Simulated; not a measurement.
A plane-wave DFT run (scalar-relativistic PAW potentials unless the input names others): input and command.

```yaml
crystal:
  lattice:
    - [4.0325334661, 0.0, 0.0]
    - [-2.0162667331, 3.4922764232, 0.0]
    - [0.0, 0.0, 5.6217691212]
  atoms:
    - { symbol: Li, position: [0.0, 0.0, 0.5], spin: 2.0 }
    - { symbol: Ag, position: [0.66666667, 0.33333333, 0.0] }
    - { symbol: C, position: [0.66666667, 0.33333333, 0.616623] }
    - { symbol: C, position: [0.66666667, 0.33333333, 0.383377] }
basis:
  ecutwfc: 420
kpoints:
  mp_grid: { grid: [9, 9, 6] }
hamiltonian:
  xc: lda
scf:
  occupations: { method: gaussian, width: 0.02 }
  max_iter: 100
output:
  forces: true
  eigenvalues: true
  stress: true
```

```bash
dft run input.yaml --threads 1 --pin off --max-ram 1331MiB --backend cpu --events-out ev --progress --plain --runs-dir out
```

Task: What will the program do with this input?

Result: The program refuses it, because of a moment without spin polarisation (crystal.atoms[0].spin: not typed → 2.0). Without that key it is accepted.

Abridged log:
```
Error: inconsistent input (magnetization.spin_polarized): false but per-atom `spin:`, `per_species`, `initial_magnetization`, `magnetic_field`, or `spin_locking` is set
```